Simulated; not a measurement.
Method: DFT PBE, scalar-relativistic, plane waves, PAW. All cells share a 420 eV cutoff and Γ-centred k meshes spaced at most about 0.3 Å⁻¹ (2π included). No spin polarisation.

Temperature and zero-point effects are left out.

Question: Order these relaxed structures of SnO₂ by energy, lowest first, with the energy over the lowest of them.
A.

```
Sn O
1.0
    -2.02614    2.02614    5.18138
     2.02614   -2.02614    5.18138
     2.02614    2.02614   -5.18138
Sn O
2 4
Direct
  0.75000 0.25000 0.50000
  0.00000 0.00000 0.00000
  0.79759 0.79759 0.00000
  0.95241 0.45241 0.50000
  0.20241 0.20241 0.00000
  0.54759 0.04759 0.50000
```

B.

```
Sn O
1.0
     5.47284    0.00000    0.00000
    -2.73642    4.73962    0.00000
     0.00000    0.00000    6.38182
Sn O
3 6
Direct
  0.44249 0.00000 0.66667
  0.00000 0.44249 0.33333
  0.55751 0.55751 0.00000
  0.31755 0.39084 0.25009
  0.60916 0.92671 0.91676
  0.07329 0.68245 0.58343
  0.39084 0.31755 0.74991
  0.92671 0.60916 0.08324
  0.68245 0.07329 0.41657
```

C.

```
Sn O
1.0
     1.61673    0.93342    4.94089
    -1.61673    0.93342    4.94089
     0.00000   -1.86684    4.94089
Sn O
1 2
Direct
  0.00000 0.00000 0.00000
  0.26538 0.26538 0.26538
  0.73462 0.73462 0.73462
```

Answer: A (0 meV/atom), C (92 meV/atom), B (250 meV/atom). Forms: A anatase type, I4_1/amd; C cadmium chloride type, R-3m; B P3_221. Counting O atoms around Sn (those within 1.25 times the shortest such distance or 1.15 times the sum of covalent radii, 1.27 where that leaves under three): A has Sn 6; C has Sn 6; B has Sn 4. Origin: A, reached from a Materials Project cell; B, invented; C, invented, matching a Materials Project cell. Shaken at random and relaxed again, A came back. The lowest form computed isn't among them: it has the rutile type, space group P4_2/mnm (No. 136), 12.6 Å³/atom, is reached from a cell as deposited in COD and lies 57 meV/atom below the best shown.

No dispersion correction is applied, so the spacing and binding between layers, chains or molecules are poorly described (R-3m), and this can change margins and order among such cells. Cells without such a test can be saddle points. Some candidate types were left out of the draw beforehand, so a known form may be missing.
